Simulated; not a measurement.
TeMoS, a slab with vacuum:

```xyz
6
Lattice="3.3602 0.0000 0.0000 -1.6801 2.9101 0.0000 0.0000 0.0000 23.8694" Properties=species:S:1:pos:R:3 pbc="T T T"
Te    0.0000    1.9400    8.8838
Te    0.0000    1.9400   12.6658
Mo    1.6801    0.9700   10.7756
Mo    0.0000    1.9400    3.5912
S     1.6801    0.9700    5.1044
S     1.6801    0.9700    2.0780
```

- Program: an electronic-structure code
- Task: single point
- Functional: PBE
- Potentials or basis: built-in PAW
- Cutoff: 420 eV (not typed: the program's choice for these potentials)
- k mesh: 9 × 9 × 2
- Occupations: fermi-dirac, width 0.05 eV
- Spin: no spin polarisation

On this cell: largest force 0.104 eV/Å; band gap on the k mesh 0.08 eV, indirect (least direct gap 0.25 eV).

The same run follows on a disturbed copy (atoms moved at random, drawn with an rms of 0.05 Å):

```
Te Mo S
1.0
     3.36024    0.00000    0.00000
    -1.68012    2.91005    0.00000
     0.00000    0.00000   23.86942
Te Mo S
2 2 2
Direct
  0.33827 0.65787 0.37224
  0.33451 0.66278 0.53102
  0.64801 0.31304 0.45040
  0.32458 0.67161 0.14933
  0.66043 0.32790 0.21258
  0.67080 0.35194 0.08829
```

What changes?

The energy moves by +12.0 meV/atom; largest force 1.051 eV/Å; band gap on the k mesh none (metal or under the smearing width).

Forces in eV/Å, atoms in the order of the input:
```
Te  -0.405 -0.229 -0.288
Te  -0.240 -0.296 -0.347
Mo   0.644  0.526  0.644
Mo   0.396  0.101  0.716
S   -0.197  0.234  0.099
S   -0.198 -0.336 -0.823
```

Stress tensor (GPa, compression positive):
```
 0.05 -0.19  0.19
-0.19  0.34  0.49
 0.19  0.49  0.87
```

Caveats: odd divisions of the mesh miss points on the zone boundary, where band edges often lie, so the gap on the mesh can be too wide (some runs); spin-orbit coupling is left out, which moves the levels of the heavy elements (some runs).

Of two timed runs behind this (PBE single point; inputs of 6 atoms), the shorter took 11 s of wall time and the longer 40 s, on 2 threads of AMD EPYC 7B13 (Zen 3). Launch command: `dft run input.yaml --threads 2 --pin off --max-ram 5120MiB --backend cpu --events-out ev --progress --plain --runs-dir out`. The hosts were shared with other jobs. The program was a development build.
